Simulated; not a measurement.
# SO₂: ¹⁷O nuclear quadrupole resonance

Cell: a computed structure from the Materials Project (it need not be an observed phase), atoms as given.

Space group Aea2 (No. 41); a = 5.9035, b = 5.7980, c = 6.1014 Å.

| site | Wyckoff | site symmetry | x | y | z |
| --- | --- | --- | --- | --- | --- |
| S | 4a | ..2 | 0.5000 | 0.0000 | 0.4961 |
| O | 8b | 1 | 0.3580 | 0.1536 | 0.6199 |

One atom of each set is listed; the run and its k-mesh use a cell of 6 atoms with edges of 5.90, 4.21, 4.21 Å.

Method: Kohn–Sham DFT, r2SCAN, plane waves and PAW, scalar-relativistic, 500 eV cutoff, Γ-centred 6×8×8 k-points, Fermi–Dirac smearing 0.01 eV.

¹⁷O: I = 5/2, Q = -25.58 mb (year-2017 value). Static lattice, zero field.

Q: Predict the zero-field ¹⁷O lines of each site.

A: For I = 5/2 and η = 0 the lines are 3|C_Q|/20 and twice that; η pulls their ratio below 2.

```
site  atoms  V_zz (10²¹ V/m²)  C_Q (MHz)     η  line frequencies (MHz)
   O      4            -10.91       6.75  0.13              1.03, 2.02
```

The largest force is 0.3 eV/Å, so the atoms aren't at the calculated equilibrium and relaxing them would move these values.

Time and hardware: the run behind this (6 atoms in its input) needed 69 s (wall time) on one thread of Arm Neoverse V1, with a peak memory of 0.58 GiB. Launch command: `dft run input.yaml --threads 1 --pin off --max-ram 3072MiB --backend cpu --events-out ev --progress --plain --runs-dir out`. The host was shared, and the program was a development build.
